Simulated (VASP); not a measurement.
Here is a VASP 6.6.1 calculation.

The input INCAR:

```
SYSTEM = LaS
PREC     = Accurate       ! precision mode
ENCUT    = 600            ! plane-wave cutoff, eV
EDIFF    = 1E-7           ! SCF threshold, eV
ISMEAR   = 1              ! smearing method
SIGMA    = 0.1            ! smearing width, eV
LREAL    = .False.        ! projectors in reciprocal space
LASPH    = .True.         ! aspherical terms in the spheres
NELM     = 80             ! most SCF steps
ALGO     = Normal         ! electronic algorithm
ISIF     = 3              ! what is computed and relaxed
LWAVE    = .False.        ! write WAVECAR
LCHARG   = .False.        ! write CHGCAR
IBRION   = 2              ! ionic algorithm
NSW      = 90             ! ionic steps
EDIFFG   = -0.005         ! ionic threshold
```

File KPOINTS:

```
regular mesh
0
Gamma
  12 12 12
  0 0 0
```

The input POSCAR:

```
LaS                                     
1.0
    0.0000000000      2.8837843151      2.8837843151
    2.8837843151     -0.0000000000      2.8837843151
    2.8837843151      2.8837843151      0.0000000000
  La              S             
     1     1
Direct
     0.0000000000000000    0.0000000000000000    0.0000000000000000
     0.5000000000000000    0.5000000000000000    0.5000000000000000
```

Potentials or basis: VASP PAW LDA potentials, release 64 (La, S).

The run is started by

```bash
$ cat potpaw_LDA.64/La/POTCAR potpaw_LDA.64/S/POTCAR > POTCAR
$ mpirun -np 1 vasp_std > vasp.out
```

(1) Estimate the band gap on the k mesh.

## Answers

(1) none (metal or under the smearing width).

Caveat: the relaxation stopped at its first step, so nothing moved.

Run time: the LDA cell relaxation behind this (2 atoms in its input) needed 27 s of wall time on one MPI rank of Intel Xeon 6975P-C (Granite Rapids). The host was shared with other jobs.
